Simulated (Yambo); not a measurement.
Here is a Yambo 5.3.0 calculation.

The input optics3.in:

```
optics
chi
Chimod= "IP"
% BndsRnXd
 1 | 38 |
%
% LongDrXd
 0 | 1 | 0 |
%
% QpntsRXd
 1 | 1 |
%
% EnRngeXd
 0 | 20 | eV
%
% DmRngeXd
 0.1 | 0.1 | eV
%
ETStpsXd= 300
```

File scf.in:

```
&CONTROL
  calculation = 'scf'
  prefix = 'pwscf'
  outdir = './tmp'
  pseudo_dir = './pseudo'
/
&SYSTEM
  ibrav = 0
  A = 4.13777675
  nat = 2
  ntyp = 2
  ecutwfc = 66
  nbnd = 20
  occupations = 'smearing'
  smearing = 'fd'
  degauss = 0.00367493
  force_symmorphic = .true.
/
&ELECTRONS
  conv_thr = 4d-10
  electron_maxstep = 120
  mixing_beta = 0.5
/
ATOMIC_SPECIES
Hg   200.5920 Hg.upf
S     32.0600 S.upf
CELL_PARAMETERS alat
   0.0000000000    0.7071067814    0.7071067814
   0.7071067814    0.0000000000    0.7071067814
   0.7071067814    0.7071067814    0.0000000000
ATOMIC_POSITIONS alat
Hg     0.0000000000    0.0000000000    0.0000000000
S      1.0606601722    1.0606601722    1.0606601722
K_POINTS automatic
16 16 16 0 0 0
```

nscf.in

```
&CONTROL
  calculation = 'nscf'
  prefix = 'pwscf'
  outdir = './tmp'
  pseudo_dir = './pseudo'
/
&SYSTEM
  ibrav = 0
  A = 4.13777675
  nat = 2
  ntyp = 2
  ecutwfc = 66
  nbnd = 38
  occupations = 'smearing'
  smearing = 'fd'
  degauss = 0.00367493
  force_symmorphic = .true.
/
&ELECTRONS
  conv_thr = 1d-08
  diago_full_acc = .true.
  diago_thr_init = 1d-06
/
ATOMIC_SPECIES
Hg   200.5920 Hg.upf
S     32.0600 S.upf
CELL_PARAMETERS alat
   0.0000000000    0.7071067814    0.7071067814
   0.7071067814    0.0000000000    0.7071067814
   0.7071067814    0.7071067814    0.0000000000
ATOMIC_POSITIONS alat
Hg     0.0000000000    0.0000000000    0.0000000000
S      1.0606601722    1.0606601722    1.0606601722
K_POINTS automatic
16 16 16 0 0 0
```

Potentials or basis: PseudoDojo 0.4.1 SR PBEsol standard.

Launch:

```sh
$ OMP_NUM_THREADS=1 pw.x -in scf.in > scf.out
$ OMP_NUM_THREADS=1 pw.x -in nscf.in > nscf.out
$ cd tmp/pwscf.save; p2y; mv SAVE ../..; cd ../..
$ OMP_NUM_THREADS=1 yambo
$ OMP_NUM_THREADS=1 yambo -F optics3.in -J optics3 -C optics3_out
```

(1) Predict the band gap on the k mesh, mean-field level.

Results:

(1) none (metal or under the smearing width).

Caveat: the ground state has no gap, which makes the many-body step unreliable.

The Yambo run behind this (2 atoms in its input) took 14 s of wall time on one thread of Arm Neoverse V2. The host was shared, so the time is rough. The ground-state run before it isn't counted.
